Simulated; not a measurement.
Runs of the program on SnAs. Symmetry: Fm-3m, No. 225, cubic system. The conventional cell has a = 5.681 Å, b = 5.681 Å, c = 5.681 Å, α = 90.00°, β = 90.00°, γ = 90.00°. Sn (site symmetry m-3m) is surrounded by 6 As at 2.84 Å. Around As (site symmetry m-3m) lie 6 Sn at 2.84 Å.

```csv
task,level,spin,cell,k mesh,points for each segment of the path,gap on the mesh (eV),pressure (GPa)
band structure,PBEsol,"SOC, no magnetisation",as given,6 × 6 × 6,14,none,(a)
band structure,revPBE,off,as given,8 × 8 × 8,14,none,6.1
band structure,RPBE,off,as given,8 × 8 × 8,14,none,6.6
relaxation of cell and atoms,LDA,off,relaxed,8 × 8 × 8,-,none,0.0
band structure,LDA,off,as given,8 × 8 × 8,14,none,-0.4
```

Alike in all rows: potentials or basis built-in PAW; cutoff (eV) 420; smearing fermi-dirac 0.05 eV.

Question: Estimate the missing entries.

Answer: (a) 1.1.

Caveats: the PAW data sets come from PBE, with cores solved anew for the run's functional, which leaves a small shift of forces and pressure; spin-orbit coupling is left out, which moves the levels of the heavy elements (some runs); the plane-wave basis is chosen anew once the cell has moved, so the energies of steps on either side of that aren't comparable (some runs).

A k mesh can miss the band edges, and rows without SOC leave out spin-orbit coupling on As, Sn.

A gap of «none» marks a metal or a gap under the smearing width.

Runs at the PBE level aren't shown here.

Wall-clock times with 2 atoms in the input: revPBE band structure, 2.3 s; RPBE band structure, 2.4 s; LDA band structure, 3.1 s; LDA cell relaxation, 3.2 s; PBEsol band structure with spin-orbit coupling, 24 s. They ran on 2 threads of Arm Neoverse V1. Each time covers all that its run computed. The hosts were shared, and the program was a development build.
